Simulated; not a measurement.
**Nb: the effect of target pressure**

Crystal: Nb.

```
Nb
1.0
    -1.66395    1.66395    1.66395
     1.66395   -1.66395    1.66395
     1.66395    1.66395   -1.66395
Nb
1
Cartesian
  0.0000 0.0000 0.0000
```

Alike in all runs:

```yaml
Program: an electronic-structure code
Task: relaxation of cell and atoms
Functional: PBEsol
Potentials_or_basis: built-in PAW
Cutoff: "420 eV (not typed: the program's choice for these potentials)"
k_mesh: 11 × 11 × 11
Occupations: fermi-dirac, width 0.05 eV
Spin: no spin polarisation
```

Each run relaxes the cell or the atoms first.

```csv
target pressure,relaxed volume (Å³/atom)
0 GPa,17.59
2 GPa,17.40
5 GPa,17.13
10 GPa,16.71
20 GPa,15.97
30 GPa,?
```

Q: What does the run with target pressure 30 GPa give?

A: Relaxed volume 15.34 Å³/atom.

Worked out: In Murnaghan's law V^(-B') rises as a straight line in P. The other rows fit best with B' = 2.6, V0 = 17.59 Å³/atom and B0 = 182 GPa, which gives 15.34 Å³/atom at 30 GPa, against the run's 15.34.

Caveats: the plane-wave basis is chosen anew once the cell has moved, so the energies of steps on either side of that aren't comparable; the PAW data sets come from PBE, with cores solved anew for the run's functional, which leaves a small shift of forces and pressure; the volume moved by over 15 % (some runs).

Cost: 6 timed runs behind this (PBEsol cell relaxation) took 3.5 to 4.4 s of wall time each (median 3.8 s), on 2 threads of Arm Neoverse N1. Launch command: `dft run input.yaml --threads 2 --pin off --max-ram 5632MiB --backend cpu --events-out ev --progress --plain --runs-dir out`. The hosts were shared, so the times are rough. The program was a development build.
